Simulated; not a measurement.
The calculation used DFT PBE, scalar-relativistic, plane waves, PAW. All cells share a 420 eV cutoff and Γ-centred k meshes spaced at most about 0.3 Å⁻¹ (about 0.25 or finer for metals, 2π included). No spin polarisation.

Each guess is relaxed in cell and atoms at zero pressure, on a coarse mesh first where it starts far from rest and then on a converged one. The steps can't lower the symmetry of the start, but it can rise. Energies are static (0 K, no zero-point motion).

Two unrelaxed guesses for Zr2AlC:

Guess 1.

```
Zr Al C
1.0
    -2.10875    2.26639    3.61579
     2.10875   -2.26639    3.61579
     2.10875    2.26639   -3.61579
Zr Al C
2 1 1
Direct
  0.00000 0.50000 0.50000
  0.50000 0.00000 0.50000
  0.00000 0.00000 0.00000
  0.50000 0.50000 0.00000
```

Guess 2.

```
Zr Al C
1.0
    -2.56553    2.56553    2.26116
     2.56553   -2.56553    2.26116
     2.56553    2.56553   -2.26116
Zr Al C
2 1 1
Direct
  0.00000 0.00000 0.00000
  0.75000 0.25000 0.50000
  0.50000 0.50000 0.00000
  0.25000 0.75000 0.50000
```

Question: Where do they end, and which end is lower?

Answer: Guess 1 ends lower, by 26 meV/atom. Guess 1: Immm at 17.3 Å³/atom → I4/mmm at 19.1 Å³/atom; Guess 2: I-4m2 at 14.9 Å³/atom → I-4m2 at 17.4 Å³/atom. Counting Al or Zr atoms around C (for each partner element, those within 1.25 times its shortest distance or 1.15 times the sum of covalent radii, where it is the nearest in units of that sum or under 1.3), the end of guess 1 has C 4 and the end of guess 2 has C 6. End of guess 1. Conventional cell: a = 5.121 Å, c = 5.826 Å. Zr is surrounded by 2 Al at 2.56 Å, 2 C at 2.56 Å, 2 Zr at 2.91 Å and 4 Zr at 3.62 Å; Al is surrounded by 4 Zr at 2.56 Å and 2 C at 2.91 Å; C has 4 Zr at 2.56 Å and 2 Al at 2.91 Å. End of guess 2. Conventional cell: a = 5.144 Å, c = 5.267 Å. Around Zr on its first site lie 2 Al at 2.63 Å, 4 C at 2.89 Å and 4 Zr at 2.89 Å; around Al lie 2 Zr at 2.63 Å, 4 C at 2.89 Å and 4 Zr at 2.89 Å; C has 2 Zr at 2.63 Å, 4 Al at 2.89 Å and 4 Zr at 2.89 Å; 1 more site not described.

Ends held by symmetry can be saddle points. Neither end is the lowest form computed: that has the MAX phase (211) type, space group P6_3/mmc (No. 194), is reached from a Materials Project cell and lies 1.65 eV/atom below the better end. Even the lowest of the cells shown lies +0.97 eV/atom against the elements. For metals, differences of a few meV/atom aren't resolved. Some candidate types were left out of the draw beforehand, so a known form may be missing.
